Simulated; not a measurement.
## ZrSnTe: the effect of strain

Crystal: ZrSnTe.

```xyz
6
Lattice="4.0971 0.0000 0.0000 0.0000 4.0971 0.0000 0.0000 0.0000 8.4344" Properties=species:S:1:pos:R:3 pbc="T T T"
Te    0.0000    2.0485    3.2100
Te    2.0485    0.0000    5.2244
Sn    2.0485    2.0485    0.0000
Sn    0.0000    0.0000    0.0000
Zr    0.0000    2.0485    6.2114
Zr    2.0485    0.0000    2.2230
```

The cell comes from a database or a generator and needn't be the stable form of this composition.

Alike in all runs:

| Item | Value |
| --- | --- |
| Program | unnamed code |
| Task | band structure |
| Functional | PBEsol |
| Potentials or basis | built-in PAW |
| Cutoff | 420 eV (not typed: the program's choice for these potentials) |
| k mesh | 6 × 6 × 3 |
| Occupations | fermi-dirac, width 0.05 eV |
| Spin | no spin polarisation |
| Kind of strain | uniaxial |
| Path | [["G", "X", "M", "G", "Z", "R", "A", "Z"], ["X", "R"], ["M", "A"]] |
| Points for each segment of the path | 14 |

```csv
strain,pressure (GPa),largest force (eV/Å)
-0.04,0.6,0.22
-0.02,?,?
-0.01,-2.4,0.06
0,-3.2,0.04
0.01,-4.0,0.06
0.02,-4.7,0.12
0.04,-5.9,0.25
```

Question: What does the run with strain -0.02 give?

Answer: Pressure -1.4 GPa; largest force 0.12 eV/Å.

Worked out: A parabola through the other rows of the pressure, of slope -95.5 GPa per unit of strain there, gives -1.5 GPa, against the run's -1.4. A parabola through the other rows of the largest force, of slope -4.25 eV/Å per unit of strain there, gives 0.09 eV/Å, against the run's 0.12.

Caveats: the PAW data sets come from PBE, with cores solved anew for the run's functional, which leaves a small shift of forces and pressure.

Cost: 7 timed runs behind this (PBEsol band structure; inputs of 6 atoms) took 23 to 37 s of wall time each (median 23 s), on 2 threads of Arm Neoverse V1. Launch command: `dft run input.yaml --threads 2 --pin off --max-ram 5632MiB --backend cpu --events-out ev --progress --plain --runs-dir out`. The hosts were shared, so the times are rough. The program was a development build.
